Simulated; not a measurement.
# Stability of a relaxed cell of Cs2ThCl6

Atoms and cell were relaxed at zero pressure (7.7 % in volume from the start). The relaxed cell:

```
Th Cl Cs
1.0
     7.78738    0.00000    0.00000
    -3.89369    6.74407    0.00000
     0.00000    0.00000    6.26941
Th Cl Cs
1 6 2
Direct
  0.00000 0.00000 0.00000
  0.16706 0.83294 0.23545
  0.16706 0.33412 0.23545
  0.66588 0.83294 0.23545
  0.83294 0.16706 0.76455
  0.33412 0.16706 0.76455
  0.83294 0.66588 0.76455
  0.33333 0.66667 0.73105
  0.66667 0.33333 0.26895
```

Space group P-3m1 (No. 164); conventional cell a = 7.787 Å, b = 7.787 Å, c = 6.269 Å, α = 90.00°, β = 90.00°, γ = 120.00°.

Computed with plane-wave PAW DFT: PBE, 420 eV cutoff, 4×4×4 Γ-centred mesh, fermi-dirac occupations of width 0.100 eV. Spin: none; no U, no spin-orbit coupling.

Where does it lie against the elements?

-2.225 eV an atom at 0 K against the elements' lowest computed crystals and the free molecules of gases, with no empirical correction.

Does it lie on the convex hull?

Among the phases that we computed and relaxed alike, the lowest mixture with other formulas is 44 % Cl2 + 11 % Th + 44 % CsCl (shares of atoms). The cell lies 1332 meV an atom below it, so this formula doesn't split. No lower structure of the same formula is in the table beyond the error of 20 meV, so it is stable at this level.

The start was: a database entry at a slightly scaled volume.

Caveats: differences under 20 meV an atom lie within the error of meshes and cutoff; the relaxation keeps the start's symmetry, so a distorted cell may lie lower.

The run behind this (9 atoms in its input) needed 1.8 min of wall time on 2 threads (processor not recorded). Command: `dft run input.yaml --threads 2 --pin off --max-ram 2560MiB --backend cpu --events-out ev --progress --plain --runs-dir out`. The program was a development build.
